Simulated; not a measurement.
# VO2 (Paramontroseite): field gradients as cell or settings change, part 2 of 4

More tests of how the quadrupolar parameters of VO2 (Paramontroseite) respond to changes of cell, atoms or settings. The cell is a structure deposited in the COD. Its positions were relaxed in an earlier run. Planned: z stretched by +2 %, ions relaxed; z stretched by +3 %, ions relaxed; functional LDA at the relaxed positions; functional PBEsol at the relaxed positions.

DFT, PBE, plane-wave PAW, default files, scalar-relativistic, frozen cores, as far as a step names no other. The steps go on from the part before.

### 3 Z stretched by +3 %, ions relaxed

input.yaml

```yaml
crystal:
  lattice:
    - [9.39, 0.0, 0.0]
    - [0.0, 2.93, 0.0]
    - [0.0, 0.0, 5.0367]
  atoms:
    - { symbol: V, position: [0.1390973074, 0.25, 0.0767755523], spin: 1.0 }
    - { symbol: V, position: [0.8609026926, 0.75, 0.9232244477], spin: 1.0 }
    - { symbol: V, position: [0.3609026926, 0.75, 0.5767755523], spin: 1.0 }
    - { symbol: V, position: [0.6390973074, 0.25, 0.4232244477], spin: 1.0 }
    - { symbol: O, position: [0.7702608775, 0.25, 0.1440126076] }
    - { symbol: O, position: [0.2297391225, 0.75, 0.8559873924] }
    - { symbol: O, position: [0.7297391225, 0.75, 0.6440126076] }
    - { symbol: O, position: [0.2702608775, 0.25, 0.3559873924] }
    - { symbol: O, position: [0.9690037501, 0.25, 0.7987313311] }
    - { symbol: O, position: [0.0309962499, 0.75, 0.2012686688] }
    - { symbol: O, position: [0.5309962499, 0.75, 0.2987313312] }
    - { symbol: O, position: [0.4690037501, 0.25, 0.7012686689] }
magnetization:
  spin_polarized: true
kpoints:
  mp_grid: { grid: [4, 12, 8] }
scf:
  occupations: { method: fermi_dirac, width: 0.05 }
hamiltonian:
  xc: pbe
  pseudopotentials: { kind: paw, frozen_core: stored }
output:
  forces: true
  stress: true
  populations: true
  efg: { quadrupole_moments_barn: { V: -0.052, O: -0.02558 } }
  write_density: true
  write_potential: true
  elf: true
  volumetric_format: npy
relax:
  f_tol: 0.02
  max_steps: 60
```

Command:

```sh
$ dft run input.yaml --threads 4 --pin off --max-ram 8192MiB --backend cpu --events-out ev --progress --plain --runs-dir out
```

The log of the run:

```text
Warning: output.stress: scf.convergence.dr2_threshold = 1e-7 eV (the SCF's general default) is looser than the 1.2e-9 eV advised for a printed stress (1e-10 eV for each atom of the cell: 12). What an SCF threshold leaves in a stress goes as its square root, and in the free energy as the threshold itself, and one threshold admits the most on a small cell: of the crystals measured, under no hybrid functional and no lock of the moments, on runs that ended without the residual-converged pass, on stresses that held no estimate of that error, the worst erred by over 100 MPa in a component at 1e-7 eV an atom and by under 5 at 1e-10. Every solve of this run answers to scf.convergence.dr2_threshold, and the tensor of one is reported: a single SCF on the reported geometry and on this run's grids (its basis.xc_grid and basis.ecutrho_ratio typed), with scf.convergence.dr2_threshold at 1.2e-9 eV or tighter, prints it and tightens no other solve. Else set scf.convergence.dr2_threshold to 1.2e-9 eV or tighter. The threshold is an SCF's pass mark: one that does not reach it within its budget of iterations ends unconverged, or closes short of it on a stop that the run arms, and scf.convergence.dr2_threshold's page says what that costs each kind of run
Warning: RAYON_NUM_THREADS=4 ignored (pool sized by the plan → 4); use --threads N
Engine: dft, x86_64-unknown-linux-gnu
Pseudopotentials: kind: paw
Pseudopotential: V, paw, valence charge 13, recommended cutoff 420 eV (normal), V.paw
Pseudopotential: O, paw, valence charge 6, recommended cutoff 420 eV (normal), O.paw
Functional definition: PBE
  parameter kappa = 0.804
  parameter beta = 0.06672455060314922
  exchange = pbe_x(kappa = kappa, mu = beta*pi^2/3)
  correlation = pbe_c(beta = beta)
Crystal: 12 atoms, lattice volume = 138.573 Å³
Basis set: ecut = 420 eV, 2707 PW (Γ), exchange–correlation on 128×40×72 points (8 copies of the dense FFT grid, shifted against one another)
Bands: 64, of which v1, the nominal top of the filled ones, is band 50 counted from 1 (49 counted from 0)
Symmetry: 8 space group operations
Space group: Pnma (ITA 62), of the structure as read, at distance tolerance 5.2e-5 Å
Magnetic group: BNS 62.441 (UNI 539), of the structure as read, at distance tolerance 5.2e-5 Å
k-points: 105 of 384
Non-local potential: V, projectors of the file, l = 0: 3, l = 1: 2, l = 2: 3, l = 3: 1
Non-local potential: O, projectors of the file, l = 0: 2, l = 1: 2, l = 2: 1
PAW form: soft (Blöchl's): semilocal exchange-correlation on the pseudo side does not see the compensation charge
PAW one-centre angular grid: V, 590 points (default); XC on 64 Gauss nodes
PAW one-centre angular grid: O, 110 points (default); XC on 64 Gauss nodes
Initial density: superposition of atomic densities (chi_scale 0.1, normalization cell, long waves kept (reshape's long-wave potential 0.03 eV rms))
Starting moments: Σ|m| = 4 μB on 4 of 12 sites
Initial wavefunctions: pseudopotential atomic-orbital guess
Functional: x = pbe(κ = 0.804, μ = 0.2195149727645171), c = pbe(β = 0.06672455060314922)
SCF iter   1: F=—  HF=-16197.455460 eV  |F-HF|=—  |Δ(HF+E_count)|=         —  Δρ=2.91e-2 (↑2.91e-2 ↓2.62e-2)  dr2=3.79e0  dr2_m=2.34e-1  M=3.992 μB ∫|m|=4.455 μB  β_m=0.30  ethr=3.10e-3  ⟨swp⟩=5.6  Hψ=45845  notcnv=0
Mixer restart at iter 1: flushing history
preconditioner: auto → Kerker (q_TF=auto, 2.584 Å⁻¹)  [metal: Δε(μ)=0.013 eV  Ē_g=9.334 eV  σ=0.050 eV  W_gap=0.06  n_scr=48 (ndim 8)  ℏωp=26.0 eV  f_vac=0.053  D(μ)=7.99/eV (n_scr^D=82)]
spin=Collinear: Kerker preconditioning applied to the charge; magnetization (m = ρ↑ − ρ↓) channel mixes plain (no charge-response kernel on spin).
SCF iter   2: F=—  HF=-16197.048957 eV  |F-HF|=—  |Δ(HF+E_count)|=   4.07e-1  Δρ=2.39e-2 (↑2.39e-2 ↓1.98e-2)  dr2=2.75e0  dr2_m=1.39e-1  M=3.998 μB ∫|m|=4.560 μB  β_m=0.65  ethr=3.10e-3  ⟨swp⟩=1.4  Hψ=15767  notcnv=0
SCF iter   3: F=—  HF=-16196.874852 eV  |F-HF|=—  |Δ(HF+E_count)|=   1.74e-1  Δρ=9.34e-3 (↑8.81e-3 ↓9.34e-3)  dr2=6.03e-1  dr2_m=2.24e-3  M=4.000 μB ∫|m|=4.884 μB  β_m=0.62  ethr=2.75e-3  ⟨swp⟩=2.6  Hψ=21942  notcnv=0  defer=327
SCF iter   4: F=—  HF=-16196.795288 eV  |F-HF|=—  |Δ(HF+E_count)|=   7.96e-2  Δρ=4.53e-3 (↑4.53e-3 ↓4.26e-3)  dr2=1.87e-1  dr2_m=1.39e-3  M=4.000 μB ∫|m|=4.992 μB  β_m=0.81  ethr=6.03e-4  ⟨swp⟩=2.9  Hψ=24634  notcnv=0  defer=400
SCF iter   5: F=—  HF=-16196.850242 eV  |F-HF|=—  |Δ(HF+E_count)|=         —  Δρ=2.12e-3 (↑2.12e-3 ↓1.52e-3)  dr2=2.68e-2  dr2_m=5.23e-4  M=4.000 μB ∫|m|=5.010 μB  β_m=0.81  ethr=1.87e-4  ⟨swp⟩=2.0  Hψ=21399  notcnv=0  defer=400
SCF iter   6: F=—  HF=-16196.861195 eV  |F-HF|=—  |Δ(HF+E_count)|=   1.10e-2  Δρ=9.63e-4 (↑9.63e-4 ↓9.28e-4)  dr2=8.27e-3  dr2_m=1.12e-4  M=4.000 μB ∫|m|=5.005 μB  β_m=0.90  ethr=2.68e-5  ⟨swp⟩=2.3  Hψ=20387  notcnv=0  defer=400
SCF iter   7: F=—  HF=-16196.867318 eV  |F-HF|=—  |Δ(HF+E_count)|=   6.12e-3  Δρ=3.76e-4 (↑3.53e-4 ↓3.76e-4)  dr2=1.05e-3  dr2_m=4.70e-6  M=4.000 μB ∫|m|=4.996 μB  β_m=0.92  ethr=8.27e-6  ⟨swp⟩=2.0  Hψ=18774  notcnv=0  defer=400
SCF iter   8: F=—  HF=-16196.867746 eV  |F-HF|=—  |Δ(HF+E_count)|=   4.28e-4  Δρ=1.89e-4 (↑1.89e-4 ↓1.81e-4)  dr2=1.88e-4  dr2_m=1.79e-6  M=4.000 μB ∫|m|=4.993 μB  β_m=0.96  ethr=1.05e-6  ⟨swp⟩=2.0  Hψ=19248  notcnv=0  defer=400
SCF iter   9: F=—  HF=-16196.867867 eV  |F-HF|=—  |Δ(HF+E_count)|=   1.21e-4  Δρ=5.38e-5 (↑5.38e-5 ↓5.21e-5)  dr2=1.82e-5  dr2_m=1.10e-7  M=4.000 μB ∫|m|=4.991 μB  β_m=0.98  ethr=1.88e-7  ⟨swp⟩=2.0  Hψ=20606  notcnv=0  defer=400
SCF iter  10: F=—  HF=-16196.867878 eV  |F-HF|=—  |Δ(HF+E_count)|=   1.10e-5  Δρ=1.93e-5 (↑1.41e-5 ↓1.93e-5)  dr2=2.34e-6  dr2_m=4.31e-8  M=4.000 μB ∫|m|=4.991 μB  β_m=0.99  ethr=1.82e-8  ⟨swp⟩=2.0  Hψ=18557  notcnv=0  defer=400
SCF iter  11: F=-16196.867879 eV  HF=-16196.867880 eV  |F-HF|=1.30e-7  |Δ(HF+E_count)|=   1.70e-6  Δρ=7.33e-6 (↑7.33e-6 ↓6.11e-6)  dr2=3.32e-7  dr2_m=2.84e-9  M=4.000 μB ∫|m|=4.991 μB  ethr=2.34e-9  ⟨swp⟩=6.1  Hψ=83745  notcnv=0
SCF 1 converged in 11 iterations: F = -16196.867879 eV  dr2 = 3.32e-7
relax step   1: F+E_penalty+E_count = -16196.86787949 eV  Δ(F+E_penalty+E_count) = +0.000e0 eV  max|allowed force component| = 4.067e-1 eV/Å  Δτ_max = 0.0000 Å  (11 SCF iters, dr2 threshold 1.00e-5 eV, accepted)
[... 14 lines left out ...]
relax step   2: F+E_penalty+E_count = -16196.91811479 eV  Δ(F+E_penalty+E_count) = -5.024e-2 eV  max|allowed force component| = 1.103e-1 eV/Å  Δτ_max = 0.0345 Å  (7 SCF iters, dr2 threshold 1.03e-5 eV, accepted)
[... 11 lines left out ...]
relax step   3: F+E_penalty+E_count = -16196.92403536 eV  Δ(F+E_penalty+E_count) = -5.921e-3 eV  max|allowed force component| = 4.129e-2 eV/Å  Δτ_max = 0.0163 Å  (8 SCF iters, dr2 threshold 7.61e-7 eV, accepted)
[... 12 lines left out ...]
relax step   4: F+E_penalty+E_count = -16196.92502242 eV  Δ(F+E_penalty+E_count) = -9.871e-4 eV  max|allowed force component| = 1.819e-2 eV/Å  Δτ_max = 0.0198 Å  (9 SCF iters, accepted)
NSCF: frozen V_eff on 105 k-points
the search or the solves at the SCF's close seem to have found levels that the self-consistency loop had missed (the run counts 1). By its estimate they hold under 1e-12 electrons; where the run keeps them, the occupations were computed again with them
SCF converged after 9 iterations
Magnetization: 4.0000 μB (52.0000 up, 48.0000 down)
Absolute magnetization: 4.9992 μB (∫|ρ↑−ρ↓|, with the PAW one-centre terms)
Spin contamination: 0.0823 ħ² per cell (⟨S²⟩ above its minimum at these occupations)
Per-site moments (μB) at R_I (Å): [(0.8236588861419493, 0.7628686815472262), (0.8236588861419494, 0.7628686815472262), (0.8236588861419494, 0.7628686815472264), (0.8236588861419493, 0.7628686815472264), (-0.07150539347811667, 0.7628686815472264), (-0.07150539347811678, 0.7628686815472264), (-0.07150539347811662, 0.7628686815472262), (-0.07150539347811662, 0.7628686815472262), (-0.0388696123741836, 0.7760308592908053), (-0.03886961237418368, 0.7760308592908054), (-0.03886961237418353, 0.7760308592908052), (-0.03886961237418353, 0.7760308592908054)]
Free energy (F): -16196.925022 eV
Harris-Foulkes:  -16196.925022 eV  (|F-HF|=1.52e-8)
Internal energy: -16196.866735 eV  (E = F + TS)
E sigma→0 (E₀):  -16196.895879 eV
Entropy (-TS):   -0.058287 eV (-4.857 meV/atom)
Fermi energy:    8.633273 eV
--- Per-component energies (eV) ---
  E_band       = -1122.075859
  E_kinetic    = 2730.588791
  E_local      = -9030.202124  (includes V_loc(G=0)·N_el)
  E_nonlocal   = 186.364094
  E_hartree    = 3728.092024
  E_xc         = -1107.774402
  E_vxc        = -1408.752249  (∫ρ·V_xc dr)
  E_paw        = -5703.285923  (= ΣΔE_a)
  E_vpaw       = -1056.272106  (= ΣTr[D̂ρ^β])
  E_aug_tail   = 0.020341  (compensation charges beyond the density's cutoff)
  E_ewald      = -7000.669538
  E_smearing   = -0.058287  (= −TS)
  E_closure    = 0.000000  (closes the sum)
  Σ components = -16196.925022   (vs F -16196.925022, Δ=0.00e0)
--- Forces (eV/Å), atoms counted from 1 ---
  atom   1  V     -0.01715032     0.00000000     0.01149534
  atom   2  V      0.01715032     0.00000000    -0.01149534
  atom   3  V      0.01715032     0.00000000     0.01149534
  atom   4  V     -0.01715032     0.00000000    -0.01149534
  atom   5  O      0.00005643     0.00000000     0.01395096
  atom   6  O     -0.00005643     0.00000000    -0.01395096
  atom   7  O     -0.00005643     0.00000000     0.01395096
  atom   8  O      0.00005643     0.00000000    -0.01395096
  atom   9  O      0.01449195     0.00000000     0.01818840
  atom  10  O     -0.01449195     0.00000000    -0.01818840
  atom  11  O     -0.01449195    -0.00000000     0.01818840
  atom  12  O      0.01449195    -0.00000000    -0.01818840
  max |Σ_I F_I| component: 3.47e-18 eV/Å
--- Stress (GPa, compression-positive) ---
       -2.705803       0.000000       0.000000
        0.000000      -7.860831       0.000000
        0.000000       0.000000      -3.851434
  P = ⅓ Tr σ = -4.8060 GPa (-48.060 kbar)
--- PAW observables at the nuclei: V_zz in 10²¹ V/m², potentials from the cell's mean, atoms counted from 1 ---
  atom   1  V  V_zz =    +2.463042   η = 0.5085   by run symmetry: allowed   C_q = -3.0969 MHz
            electrostatic potential = -2687.892524 V   contact ρ = 66008.172387 e/Å³   contact ρ_s (e/Å³): all electrons -0.654725, valence +1.201409
  atom   2  V  V_zz =    +2.463042   η = 0.5085   by run symmetry: allowed   C_q = -3.0969 MHz
            electrostatic potential = -2687.892524 V   contact ρ = 66008.172387 e/Å³   contact ρ_s (e/Å³): all electrons -0.654725, valence +1.201409
  atom   3  V  V_zz =    +2.463042   η = 0.5085   by run symmetry: allowed   C_q = -3.0969 MHz
            electrostatic potential = -2687.892524 V   contact ρ = 66008.172387 e/Å³   contact ρ_s (e/Å³): all electrons -0.654725, valence +1.201409
  atom   4  V  V_zz =    +2.463042   η = 0.5085   by run symmetry: allowed   C_q = -3.0969 MHz
            electrostatic potential = -2687.892524 V   contact ρ = 66008.172387 e/Å³   contact ρ_s (e/Å³): all electrons -0.654725, valence +1.201409
  atom   5  O  V_zz =    -2.347446   η = 0.2715   by run symmetry: allowed   C_q = +1.4519 MHz
            electrostatic potential = -622.194576 V   contact ρ = 2157.863373 e/Å³   contact ρ_s (e/Å³): all electrons -0.106894, valence -0.227823
  atom   6  O  V_zz =    -2.347446   η = 0.2715   by run symmetry: allowed   C_q = +1.4519 MHz
            electrostatic potential = -622.194576 V   contact ρ = 2157.863373 e/Å³   contact ρ_s (e/Å³): all electrons -0.106894, valence -0.227823
  atom   7  O  V_zz =    -2.347446   η = 0.2715   by run symmetry: allowed   C_q = +1.4519 MHz
            electrostatic potential = -622.194576 V   contact ρ = 2157.863373 e/Å³   contact ρ_s (e/Å³): all electrons -0.106894, valence -0.227823
  atom   8  O  V_zz =    -2.347446   η = 0.2715   by run symmetry: allowed   C_q = +1.4519 MHz
            electrostatic potential = -622.194576 V   contact ρ = 2157.863373 e/Å³   contact ρ_s (e/Å³): all electrons -0.106894, valence -0.227823
  atom   9  O  V_zz =    -1.542273   η = 0.6437   by run symmetry: allowed   C_q = +0.9539 MHz
            electrostatic potential = -622.469115 V   contact ρ = 2158.763434 e/Å³   contact ρ_s (e/Å³): all electrons -0.033326, valence -0.099194
  atom  10  O  V_zz =    -1.542273   η = 0.6437   by run symmetry: allowed   C_q = +0.9539 MHz
            electrostatic potential = -622.469115 V   contact ρ = 2158.763434 e/Å³   contact ρ_s (e/Å³): all electrons -0.033326, valence -0.099194
  atom  11  O  V_zz =    -1.542273   η = 0.6437   by run symmetry: allowed   C_q = +0.9539 MHz
            electrostatic potential = -622.469115 V   contact ρ = 2158.763434 e/Å³   contact ρ_s (e/Å³): all electrons -0.033326, valence -0.099194
  atom  12  O  V_zz =    -1.542273   η = 0.6437   by run symmetry: allowed   C_q = +0.9539 MHz
            electrostatic potential = -622.469115 V   contact ρ = 2158.763434 e/Å³   contact ρ_s (e/Å³): all electrons -0.033326, valence -0.099194
--- Band table (eV; the first three rows and the last of 210) ---
  k-point 0 ↑: bands = ["-57.4257", "-57.4217", "-57.4151", "-57.4110", "-31.3088", "-31.2796", "-31.2706", "-31.2524", "-31.2341", "-31.2028", "-31.1862", "-31.1687", "-31.1615", "-31.1518", "-31.1428", "-31.1330", "-11.1828", "-10.6102", "-10.4715", "-10.0014", "-9.7100", "-9.5183", "-9.4239", "-9.4047", "1.4259", "1.9655", "2.1234", "2.1652", "2.7010", "2.9038", "2.9789", "3.0431", "3.2265", "3.3133", "3.4742", "3.6204", "4.2474", "4.6858", "4.8969", "4.9157", "5.1765", "5.2259", "5.6554", "5.6787", "5.7196", "6.3936", "6.5497", "6.6150", "8.0350", "8.0921", "8.3810", "8.4022", "8.7505", "8.8193", "8.8874", "9.0739", "9.2677", "9.3970", "9.7369", "10.1982", "10.6359", "11.5687", "12.0995", "12.1398"]
[... 3 lines left out ...]
--- Relaxed structure (4 steps of the walk, 4 accepted, 0 SCFs on fresh bases) ---
  F+E_penalty+E_count = -16196.92502242 eV   max|allowed force component| = 1.819e-2 eV/Å
  atoms:
    - { symbol: V, position: [0.14178916364192176, 0.25, 0.07141494144348606] }
    - { symbol: V, position: [0.8582108363580782, 0.75, 0.9285850585565137] }
    - { symbol: V, position: [0.35821083635807827, 0.75, 0.5714149414434859] }
    - { symbol: V, position: [0.6417891636419217, 0.25, 0.42858505855651385] }
    - { symbol: O, position: [0.7694427554835467, 0.25, 0.14897108596661404] }
    - { symbol: O, position: [0.2305572445164533, 0.75, 0.8510289140333858] }
    - { symbol: O, position: [0.7305572445164533, 0.75, 0.648971085966614] }
    - { symbol: O, position: [0.2694427554835467, 0.25, 0.3510289140333858] }
    - { symbol: O, position: [0.9661160064856316, 0.25, 0.8084082609742209] }
    - { symbol: O, position: [0.033883993514368375, 0.75, 0.19159173902577895] }
    - { symbol: O, position: [0.5338839935143684, 0.75, 0.30840826097422097] }
    - { symbol: O, position: [0.46611600648563156, 0.25, 0.691591739025779] }
--- Löwdin populations: 12 sites ---
  site symbol       q [e]    m [muB]
     0      V     11.6387     1.1310
     1      V     11.6387     1.1310
     2      V     11.6387     1.1310
     3      V     11.6387     1.1310
     4      O      6.6608    -0.0913
     5      O      6.6608    -0.0913
     6      O      6.6608    -0.0913
     7      O      6.6608    -0.0913
     8      O      6.6155    -0.0485
     9      O      6.6155    -0.0485
    10      O      6.6155    -0.0485
    11      O      6.6155    -0.0485
  spilling = 0.003401 (of n_electrons = 100.000000)
```

It took 45 s on 4 threads of AMD EPYC 9R45 (Zen 5), shared host; peak memory 1.8 GiB.

Relaxation path:

```tsv
step	energy change (eV)	largest force component (eV/Å)
1	0.0000	0.407
2	-0.0502	0.110
3	-0.0562	0.041
4	-0.0571	0.018
```

Largest displacement: 0.056 Å (atom 11 and its like, O); mean 0.040 Å.

State: no gap over 0.1 eV on the mesh, largest force 0.023 eV/Å, pressure -4.8 GPa, net moment 4.00 μB.

What changed since step 2 (V_zz in 10²¹ V/m²):

```tsv
site	atoms	V_zz, step 2	V_zz, step 3	η, step 2	η, step 3	m, step 2 (μB)	m, step 3 (μB)
V	1, 2, 3, …	2.54	2.46	0.39	0.51	0.82	0.82
O5	5, 6, 7, …	-2.35	-2.35	0.23	0.27	-0.07	-0.07
O9	9, 10, 11, …	-1.46	-1.54	0.67	0.64	-0.04	-0.04
```

The sizes of the gradients above 0.15 moved by 3 % in the median, 6 % at the site that moves most (small gradients counted from 0.15; O9, -1.46 to -1.54). With rigid cores the core electrons don't respond to the crystal's field.

Density in a lattice plane of the grid's cell (edges 9.39 and 5.04 Å, at 0.250 of the third edge), which holds V and O.

Values in e/Å³, 6 rows by 12 columns:
```
5.01 0.25 0.13 0.10 0.07 0.56 0.76 0.07 0.03 0.07 0.18 3.12
0.76 0.06 0.03 0.07 0.18 3.21 4.91 0.26 0.13 0.10 0.07 0.55
0.02 0.01 0.10 0.80 0.44 0.29 0.35 2.65 7.35 0.22 0.03 0.02
0.04 0.07 0.42 6.39 1.86 0.08 0.11 1.76 4.89 0.59 0.18 0.02
0.11 1.67 4.88 0.60 0.19 0.02 0.04 0.07 0.43 6.38 1.80 0.08
0.35 2.52 7.35 0.23 0.03 0.02 0.02 0.01 0.10 0.80 0.44 0.29
```
Columns run along the first of these edges and rows up along the second, over one cell in 12 and 6 even steps from the bottom left corner. Atoms in the plane (fractional): V at (0.14, 0.07), V at (0.64, 0.43), O at (0.77, 0.15), O at (0.27, 0.35), O at (0.97, 0.81), O at (0.47, 0.69).

ELF in the same plane.

Ten even steps from '0' (0.00) to '9' (0.84):
```
971220000157630001211598
894000000599983000002794
983000002784794000000599
630001211588971220000157
000037984135416985100000
000179779400017886121000
000049779500002652797300
002652797300000049779500
018886121000000179779400
416985100000000037984135
```
Columns run along the first of these edges and rows up along the second, over one cell in 24 and 10 even steps from the bottom left corner. Atoms in the plane (fractional): V at (0.14, 0.07), V at (0.64, 0.43), O at (0.77, 0.15), O at (0.27, 0.35), O at (0.97, 0.81), O at (0.47, 0.69).

Both are smooth fields of the valence electrons: close to the nuclei they are not physical.

Spin density (up less down) in a lattice plane of the grid's cell (edges 9.39 and 5.04 Å, at 0.250 of the third edge), which holds V and O.

Values in e/Å³, 6 rows by 12 columns:
```
 0.01  0.01  0.02  0.00  0.00  0.00 -0.01  0.00  0.00  0.00  0.01 -0.03
-0.01  0.00  0.00  0.00  0.01 -0.03  0.00  0.01  0.02  0.00  0.00  0.00
 0.00  0.00  0.00 -0.01  0.00  0.00  0.01  0.13  0.57  0.07  0.00  0.00
 0.00  0.01  0.01 -0.10 -0.04  0.00  0.01  0.23  0.33  0.02  0.00  0.00
 0.01  0.23  0.32  0.02  0.00  0.00  0.00  0.01  0.01 -0.11 -0.04  0.00
 0.01  0.11  0.57  0.07  0.00  0.00  0.00  0.00  0.00 -0.01  0.00  0.00
```
Columns run along the first of these edges and rows up along the second, over one cell in 12 and 6 even steps from the bottom left corner. Atoms in the plane (fractional): V at (0.14, 0.07), V at (0.64, 0.43), O at (0.77, 0.15), O at (0.27, 0.35), O at (0.97, 0.81), O at (0.47, 0.69).

Outside the cores ELF peaks at 0.85 beside O, off the lines to its neighbours, 0.6 Å from O; 0.85 in the shell around O, 0.6 Å from O.

(Continued in part 3 of 4.)
